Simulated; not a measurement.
# WN2: excitons and shallow donors from band masses and screening

All numbers below come from DFT PBE, scalar-relativistic, plane waves, PAW.

Settings: cutoff 420 eV, Γ-centred mesh 12×12×4 on the computed 6-atom cell, Gaussian smearing of 0.02 eV; no spin polarisation.

Relaxed cell: P6_3/mmc, a = 2.931 Å, b = 2.931 Å, c = 7.786 Å, α = 90.00°, β = 90.00°, γ = 120.00°, 6 atoms in the primitive cell. Whether it is the stable form of this composition wasn't checked.

The calculation gives a Kohn–Sham gap of 1.23 eV, an electron mass of 0.408 mₑ and a hole mass of 0.472 mₑ (harmonic means over x, y, z and over the bands degenerate at each edge), and ε∞ = 14.75 (independent particles, mean of the diagonal). Masses and screening differ among the axes, which the isotropic model averages.

Task: Estimate the binding energy and radius of a Wannier–Mott exciton and of a shallow donor, and say whether the hydrogenic model can hold.

Result: The reduced mass is μ = mₙmₕ/(mₙ + mₕ) = 0.219 mₑ, with mₙ and mₕ the band masses. With E_b = 13.606 eV × μ/ε² and a = 0.529 Å × ε/μ (μ in mₑ) the exciton has E_b = 13.7 meV and a = 36 Å. For a donor μ is the electron mass: 25 meV and 19.1 Å. The exciton's radius is 12 times the shortest lattice vector (2.93 Å), so the continuum picture is reasonable. In a polar crystal the ions screen too, so a state bound more weakly than an optical phonon feels the larger static constant, which lowers the energy and widens the orbit. The other way, the small Kohn–Sham gap and the missing local fields make ε∞ too large and the masses tend to be too light, which underbinds. The edges lie at different points of the zone, so the exciton is indirect.

Spin-orbit coupling is left out, which matters for the bands of heavy elements.

Run times: 4 of the runs behind this (inputs of 6 atoms) took 9.4 s to 3.8 min of wall time each, on one thread of Intel Xeon Platinum 8259CL (Skylake/Cascade Lake). Of these: PBE single point, 2.3 min. Launch command: `dft run input.yaml --threads 1 --pin off --max-ram 2560MiB --backend cpu --events-out ev --progress --plain --runs-dir out`. The hosts were shared, so the times are rough. The program was a development build.
